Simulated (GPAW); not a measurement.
BeCo:

```
CELL_PARAMETERS angstrom
2.60600 0.00000 0.00000
0.00000 2.60600 0.00000
0.00000 0.00000 2.60600
ATOMIC_POSITIONS crystal
Co 0.50000 0.50000 0.50000
Be 0.00000 0.00000 0.00000
```

| Property | Result |
| --- | --- |
| Program | GPAW 26.7.0 |
| Task | single point |
| Functional | PBE |
| Potentials or basis | GPAW PAW data sets (gpaw-data 1.2.1) |
| Cutoff | 800 eV |
| Basis | pw |
| k mesh | 10 × 10 × 10 |
| Occupations | fermi-dirac, width 0.05 eV |
| Spin | collinear spin, ferromagnetic start |
| Starting moments | [2.0, 0.0] μB |

On this cell: pressure -1.1 GPa; largest force zero by symmetry; net moment 0.44 μB per cell; site moments Co +0.46; Be -0.01 μB; band gap on the k mesh none (metal or under the smearing width).

The same run follows on a disturbed copy (atoms moved at random, drawn with an rms of 0.05 Å):

```
Co Be
1.0
     2.60600    0.00000    0.00000
     0.00000    2.60600    0.00000
     0.00000    0.00000    2.60600
Co Be
1 1
Direct
  0.49708 0.50380 0.50797
  0.99031 0.99964 0.98884
```

Task: What changes?

Result: The energy (extrapolated to zero smearing) moves by +5.6 meV/atom; pressure -0.9 GPa; largest force 0.417 eV/Å; net moment 0.44 μB per cell; site moments Co +0.46; Be -0.01 μB; band gap on the k mesh none (metal or under the smearing width).

Forces in eV/Å, atoms in the order of the input:
```
Co  -0.137 -0.084 -0.385
Be   0.137  0.084  0.385
```

Stress tensor (GPa, compression positive):
```
-0.82  0.03  0.15
 0.03 -0.80  0.09
 0.15  0.09 -1.04
```

Run times: of two timed runs behind this (PBE single point; inputs of 2 atoms), the shorter took 61 s of wall time and the longer 8.5 min, on one thread of Arm Neoverse N1. The hosts were shared with other jobs, which can slow a run.
